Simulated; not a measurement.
# CaCd2P2: an internal coordinate against the cell, part 3 of 4

Aim: map the energy of CaCd₂P₂ (P-3m1, No. 164; 5 atoms in the cell) over two coordinates, and find its wells, ridges and stiffness.

DFT LDA, scalar-relativistic, plane waves, PAW. Earlier steps stand in the parts before.

### 4 The zero of the map

File input.yaml:

```yaml
crystal:
  lattice:
    - [4.1990111539, 0.0, 0.0]
    - [-2.0995055769, 3.6364503301, 0.0]
    - [0.0, 0.0, 6.8346961068]
  atoms:
    - { symbol: Ca, position: [0.0, 0.0, 0.0] }
    - { symbol: Cd, position: [0.3333333333, 0.6666666667, 0.6384687327] }
    - { symbol: Cd, position: [0.6666666667, 0.3333333333, 0.3615312673] }
    - { symbol: P, position: [0.3333333333, 0.6666666667, 0.2376002593] }
    - { symbol: P, position: [0.6666666667, 0.3333333333, 0.7623997407] }
basis:
  ecutwfc: 420
kpoints:
  mp_grid: { grid: [9, 9, 4] }
hamiltonian:
  xc: lda
scf:
  occupations: { method: gaussian, width: 0.05 }
output:
  forces: true
  stress: true
  eigenvalues: true
  write_density: true
  write_potential: true
  elf: true
  volumetric_format: npy
```

Command:

```bash
$ dft run input.yaml --threads 1 --pin off --max-ram 2048MiB --backend cpu --events-out ev --progress --plain --runs-dir out
```

The program printed, shortened:

```text
[...]
SCF converged after 7 iterations
Free energy (F): -19463.390788 eV
[...]
E sigma→0 (E₀):  -19463.390788 eV
Fermi energy:    10.886802 eV
[...]
--- Forces (eV/Å), atoms counted from 1 ---
  atom   1  Ca     0.00000000     0.00000000     0.00000000
  atom   2  Cd     0.00000000     0.00000000    -0.00086712
  atom   3  Cd    -0.00000000    -0.00000000     0.00086712
  atom   4  P      0.00000000     0.00000000     0.00178383
  atom   5  P     -0.00000000    -0.00000000    -0.00178383
[...]
--- Stress (GPa, compression-positive) ---
        0.000681      -0.000000       0.000000
       -0.000000       0.000681       0.000000
        0.000000       0.000000      -0.013648
  P = ⅓ Tr σ = -0.0041 GPa (-0.041 kbar)
--- Band table (eV; the first three rows and the last of 43) ---
[...]
```

Run time: 7.4 s. Hardware: 1 thread of Intel Xeon Platinum 8375C at 2.90GHz (Ice Lake), shared host; peak memory 0.44 GiB.

Density in a lattice plane of the grid's cell (edges 4.20 and 6.83 Å, at 0.333 of the third edge), which holds Cd and P.

Ten even steps from ' ' (0.05 e/Å³) to '@' (23.16 e/Å³):
```
                            
                            
                            
                            
                            
                            
                            
                            
                            
                            
                ..::::      
              ..==####--    
              ..++@@@@--    
                ::++==..    
                  ..        
                            
                            
                            
                            
                            
```
Columns run along the first of these edges and rows up along the second, over one cell in 14 and 20 even steps from the bottom left corner. Atoms in the plane (fractional): Cd at (0.67, 0.36), P at (0.67, 0.76).

ELF in the same plane.

Values, 12 rows by 8 columns:
```
0.12 0.03 0.04 0.27 0.76 0.86 0.84 0.66
0.50 0.12 0.19 0.68 0.84 0.46 0.65 0.83
0.49 0.20 0.24 0.67 0.73 0.00 0.11 0.81
0.29 0.19 0.19 0.44 0.76 0.65 0.72 0.71
0.19 0.19 0.18 0.24 0.45 0.53 0.51 0.39
0.14 0.14 0.14 0.15 0.18 0.24 0.22 0.17
0.19 0.24 0.23 0.18 0.37 0.66 0.57 0.28
0.29 0.51 0.47 0.20 0.41 0.80 0.67 0.29
0.49 0.69 0.66 0.34 0.23 0.39 0.35 0.20
0.50 0.62 0.60 0.40 0.20 0.19 0.18 0.24
0.12 0.12 0.12 0.11 0.09 0.08 0.08 0.10
0.04 0.06 0.05 0.05 0.21 0.40 0.36 0.13
```
Columns run along the first of these edges and rows up along the second, over one cell in 8 and 12 even steps from the bottom left corner. Atoms in the plane (fractional): Cd at (0.67, 0.36), P at (0.67, 0.76).

Both are smooth fields of the valence electrons: close to the nuclei they are not physical.

Maxima of ELF outside the ion cores: 0.87 beside P, off the lines to its neighbours, 1.0 Å from P.

### 5 Variant: scf.algorithm direct_min, preconditioner kerker

input.yaml: that of step 4 with these lines changed.

```diff
@@ -19,9 +19,7 @@
   occupations: { method: gaussian, width: 0.05 }
+  algorithm: direct_min
+  mixing: { preconditioner: kerker }
 output:
   forces: true
+  eigenvalues: true
   stress: true
-  eigenvalues: true
-  write_density: true
-  write_potential: true
-  elf: true
-  volumetric_format: npy
```

Command:

```bash
$ dft run input.yaml --threads 1 --pin off --max-ram 2048MiB --backend cpu --events-out ev --progress --plain --runs-dir out
```

The program printed, shortened:

```text
Warning: RAYON_NUM_THREADS=1 ignored (pool sized by the plan → 1); use --threads N
[...]
[... 5 set-up lines as earlier in the session ...]
[...]
Crystal: 5 atoms, lattice volume = 104.362 Å³
[...]
  atom   2  Cd     0.00000000     0.00000000    -0.00086542
  atom   3  Cd    -0.00000000    -0.00000000     0.00086542
  atom   4  P      0.00000000     0.00000000     0.00174312
  atom   5  P     -0.00000000    -0.00000000    -0.00174312
[...]
--- Stress (GPa, compression-positive) ---
        0.000666      -0.000000       0.000000
       -0.000000       0.000666       0.000000
        0.000000       0.000000      -0.013821
  P = ⅓ Tr σ = -0.0042 GPa (-0.042 kbar)
--- Band table (eV; the first three rows and the last of 43) ---
[...]
```

Wall time 24 s (1 thread of Intel Xeon Platinum 8375C at 2.90GHz (Ice Lake), shared host); peak memory 0.68 GiB.

```csv
run,ending,energy change,pressure (GPa),gap (eV),force (eV/Å),cycles,time
step 4,converged,0,0.0,0.91,0.00,7,7.4 s
variant,converged,0.0 meV/atom,0.0,0.91,0.00,7,24 s
```

Energy and cycle count are those of the reference, so the change (solver and mixing) left the result and the number of cycles as they were.

### 6 The grid

Atoms count from 1 in the order of the input.

The energy is mapped over a free internal coordinate and the cell.

- shift of P4 along [0 0 1], its symmetry partners moved as symmetry demands (measured in the relaxed cell): 7 values from −0.400 to 0.400 Å
- volume per atom at fixed shape: 7 values from 19.20 to 22.54 Å³

Nothing else is relaxed (all other coordinates fixed). Energies count from the relaxed crystal. Points are written as (first, second).

Below, 8 of the grid's runs; all are launched alike.

### 7 Grid point (0.400 Å, 19.20 Å³)

File input.yaml:

```yaml
crystal:
  lattice:
    - [4.0839131371, 0.0, 0.0]
    - [-2.0419565685, 3.5367725236, 0.0]
    - [0.0, 0.0, 6.6473520063]
  atoms:
    - { symbol: Ca, position: [0.0, 0.0, 0.0] }
    - { symbol: Cd, position: [0.3333333333, 0.6666666667, 0.6384687327] }
    - { symbol: Cd, position: [0.6666666667, 0.3333333333, 0.3615312673] }
    - { symbol: P, position: [0.3333333333, 0.6666666667, 0.296125173] }
    - { symbol: P, position: [0.6666666667, 0.3333333333, 0.703874827] }
basis:
  ecutwfc: 420
kpoints:
  mp_grid: { grid: [9, 9, 4] }
hamiltonian:
  xc: lda
scf:
  occupations: { method: gaussian, width: 0.05 }
output:
  forces: true
  stress: true
  eigenvalues: true
```

Command:

```bash
$ dft run input.yaml --threads 1 --pin off --max-ram 2048MiB --backend cpu --events-out ev --progress --plain --runs-dir out
```

The program printed, shortened:

```text
Warning: RAYON_NUM_THREADS=1 ignored (pool sized by the plan → 1); use --threads N
[...]
[... 5 set-up lines as earlier in the session ...]
[...]
Crystal: 5 atoms, lattice volume = 96.014 Å³
[...]
  atom   2  Cd     0.00000000    -0.00000000     2.89995634
  atom   3  Cd    -0.00000000     0.00000000    -2.89995634
  atom   4  P     -0.00000000    -0.00000000    -5.40568122
  atom   5  P      0.00000000     0.00000000     5.40568122
[...]
--- Stress (GPa, compression-positive) ---
       15.890792      -0.000000       0.000000
       -0.000000      15.890792      -0.000000
        0.000000      -0.000000      27.261021
  P = ⅓ Tr σ = 19.6809 GPa (196.809 kbar)
--- Band table (eV; the first three rows and the last of 43) ---
[...]
```

Run time: 4.6 s. Hardware: 1 thread of Intel Xeon Platinum 8375C at 2.90GHz (Ice Lake), shared host; peak memory 0.47 GiB.

On the map this point reads 443 meV/atom.

### 8 Grid point (0.133 Å, 22.54 Å³)

File input.yaml:

```yaml
crystal:
  lattice:
    - [4.3081267507, 0.0, 0.0]
    - [-2.1540633753, 3.7309472088, 0.0]
    - [0.0, 0.0, 7.012302671]
  atoms:
    - { symbol: Ca, position: [0.0, 0.0, 0.0] }
    - { symbol: Cd, position: [0.3333333333, 0.6666666667, 0.6384687327] }
    - { symbol: Cd, position: [0.6666666667, 0.3333333333, 0.3615312673] }
    - { symbol: P, position: [0.3333333333, 0.6666666667, 0.2571036868] }
    - { symbol: P, position: [0.6666666667, 0.3333333333, 0.7428963132] }
basis:
  ecutwfc: 420
kpoints:
  mp_grid: { grid: [9, 9, 4] }
hamiltonian:
  xc: lda
scf:
  occupations: { method: gaussian, width: 0.05 }
output:
  forces: true
  stress: true
  eigenvalues: true
```

Command:

```bash
$ dft run input.yaml --threads 1 --pin off --max-ram 2048MiB --backend cpu --events-out ev --progress --plain --runs-dir out
```

The program printed, shortened:

```text
Warning: RAYON_NUM_THREADS=1 ignored (pool sized by the plan → 1); use --threads N
[...]
[... 5 set-up lines as earlier in the session ...]
[...]
Crystal: 5 atoms, lattice volume = 112.712 Å³
[...]
  atom   2  Cd     0.00000000     0.00000000     0.13033424
  atom   3  Cd    -0.00000000    -0.00000000    -0.13033424
  atom   4  P      0.00000000     0.00000000    -0.66879574
  atom   5  P     -0.00000000    -0.00000000     0.66879574
[...]
--- Stress (GPa, compression-positive) ---
       -4.040116      -0.000000      -0.000000
        0.000000      -4.040116       0.000000
       -0.000000       0.000000      -2.211837
  P = ⅓ Tr σ = -3.4307 GPa (-34.307 kbar)
--- Band table (eV; the first three rows and the last of 43) ---
[...]
```

Run time: 6 s. Hardware: 1 thread of Intel Xeon Platinum 8375C at 2.90GHz (Ice Lake), shared host; peak memory 0.48 GiB.

Energy on the map's scale: 38 meV/atom.

### 9 Grid point (−0.133 Å, 20.87 Å³)

File input.yaml:

```yaml
crystal:
  lattice:
    - [4.1990111539, 0.0, 0.0]
    - [-2.0995055769, 3.6364503301, 0.0]
    - [0.0, 0.0, 6.8346961068]
  atoms:
    - { symbol: Ca, position: [0.0, 0.0, 0.0] }
    - { symbol: Cd, position: [0.3333333333, 0.6666666667, 0.6384687327] }
    - { symbol: Cd, position: [0.6666666667, 0.3333333333, 0.3615312673] }
    - { symbol: P, position: [0.3333333333, 0.6666666667, 0.2180968318] }
    - { symbol: P, position: [0.6666666667, 0.3333333333, 0.7819031682] }
basis:
  ecutwfc: 420
kpoints:
  mp_grid: { grid: [9, 9, 4] }
hamiltonian:
  xc: lda
scf:
  occupations: { method: gaussian, width: 0.05 }
output:
  forces: true
  stress: true
  eigenvalues: true
```

Command:

```bash
$ dft run input.yaml --threads 1 --pin off --max-ram 2048MiB --backend cpu --events-out ev --progress --plain --runs-dir out
```

The program printed, shortened:

```text
[...]
SCF converged after 7 iterations
Free energy (F): -19463.259924 eV
[...]
E sigma→0 (E₀):  -19463.259924 eV
Fermi energy:    10.746366 eV
[...]
--- Forces (eV/Å), atoms counted from 1 ---
  atom   1  Ca    -0.00000000    -0.00000000     0.00000000
  atom   2  Cd     0.00000000    -0.00000000    -0.01376246
  atom   3  Cd    -0.00000000     0.00000000     0.01376246
  atom   4  P      0.00000000     0.00000000     0.95698939
  atom   5  P     -0.00000000    -0.00000000    -0.95698939
[...]
--- Stress (GPa, compression-positive) ---
       -0.591707      -0.000000       0.000000
       -0.000000      -0.591707       0.000000
        0.000000       0.000000      -1.990960
  P = ⅓ Tr σ = -1.0581 GPa (-10.581 kbar)
--- Band table (eV; the first three rows and the last of 43) ---
[...]
```

It took 5.5 s on 1 thread of Intel Xeon Platinum 8375C at 2.90GHz (Ice Lake), shared host; peak memory 0.48 GiB.

Energy on the map's scale: 26 meV/atom.

[end of part 3 of 4]
